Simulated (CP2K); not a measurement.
# B2Ru under changes of volume

One of the cells (8.972 Å³/atom); the others are scaled copies at fixed shape and fractional positions:

```
Ru B
1.0
     2.86500    0.00000    0.00000
     0.00000    4.64500    0.00000
     0.00000    0.00000    4.04500
Ru B
2 4
Cartesian
  1.4325 2.3225 0.6100
  0.0000 0.0000 3.4350
  1.4325 3.2097 2.5848
  1.4325 1.4353 2.5848
  0.0000 0.8872 1.4602
  0.0000 3.7578 1.4602
```

```yaml
Program: CP2K 2026.2
Functional: PBEsol
Potentials_or_basis: POTENTIAL_UZH Ru GTH-PBE-q16, B GTH-PBE-q3; TZVP-MOLOPT-PBE-GTH basis
Density_cutoff: 6123 eV
k_mesh: 9 × 6 × 7
Occupations: fermi-dirac, width 0.05 eV
Spin: no spin polarisation
```

```tsv
volume (Å³/atom)	energy over the lowest point (meV/atom)	pressure (GPa)	largest force (eV/Å)
8.433	27.46	19.6	0.525
8.613	10.01	11.6	0.509
8.792	1.16	4.4	0.492
8.972	0.00	-2.1	0.476
9.151	5.74	-8.0	0.460
9.331	?	?	?
9.510	35.42	-18.1	0.680
```

Problem. What does the run at 9.331 Å³/atom give?

Solution. Energy over the lowest point 17.77 meV/atom; pressure -13.3 GPa; largest force 0.554 eV/Å.

Worked out: A Birch-Murnaghan fit of order 3 (a polynomial in V^(-2/3)) to the other rows has its minimum at 8.91 Å³/atom with B0 = V·E''(V) = 318 GPa and B' = 4.1 at fixed shape and positions, which overstates the stiffness. It gives 17.80 meV/atom at 9.331 Å³/atom, against the run's 17.77, and -dE/dV = -13.3 GPa, against -13.3.

Energies are extrapolated to zero smearing.

Caveats: the potentials were made for another functional, which shifts forces and pressure; the basis of atomic orbitals isn't converged, which shifts pressures, moduli and gaps.

Cost: 7 timed runs behind this (PBEsol single point; inputs of 6 atoms) needed 41 to 64 s of wall time each (median 56 s), on 3 MPI ranks of Arm Neoverse V2. Launch command: `OMP_NUM_THREADS=1 mpirun -n 3 cp2k.psmp -i b2ru_eos.inp -o b2ru_eos.out`. The hosts were shared with other jobs, which can slow a run.
